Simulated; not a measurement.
A plane-wave DFT run (scalar-relativistic PAW potentials unless the input names others): input and command.

```yaml
crystal:
  lattice:
    - [1.4167465032, 0.817958975, 5.9455726809]
    - [-1.4167465032, 0.817958975, 5.9455726809]
    - [0.0, -1.63591795, 5.9455726809]
  atoms:
    - { symbol: Co, position: [0.5, 0.5, 0.5] }
    - { symbol: Pd, position: [0.0, 0.0, 0.0] }
    - { symbol: O, position: [0.1128397896, 0.1128397896, 0.1128397896] }
    - { symbol: O, position: [0.8871602104, 0.8871602104, 0.8871602104] }
basis:
  ecutwfc: 420
kpoints:
  mp_grid: { grid: [18, 18, 18] }
hamiltonian:
  xc: pbe
scf:
  occupations: { method: fermi_dirac, width: 0.3 }
  n_extra_bands: 0
  max_iter: 100
output:
  forces: true
  eigenvalues: true
  stress: true
```

```bash
dft run input.yaml --threads 1 --pin off --max-ram 2560MiB --backend cpu --events-out ev --progress --plain --runs-dir out
```

**Question.** What is wrong with this input?

**Answer.** The program refuses it, because of too few bands (scf.n_extra_bands: not typed → 0). Also changed, but not at fault: scf.occupations: {"method": "gaussian", "width": 0.15} → {"method": "fermi_dirac", "width": 0.3}. With the sound run's settings it is accepted.

Abridged log:
```
Error: inconsistent input (scf.n_extra_bands, scf.occupations.method): n_bands = 24 leaves no empty band above the 24 bands per channel that the deck's 47 electrons occupy, and the occupations search for the Fermi level (a smearing at a finite width, or tetrahedra): a level found among occupied bands alone can fill a metal as an insulator; raise scf.n_extra_bands until at least 25 bands are solved (omitted, it auto-derives to 31) (see scf.n_extra_bands in the input reference)
```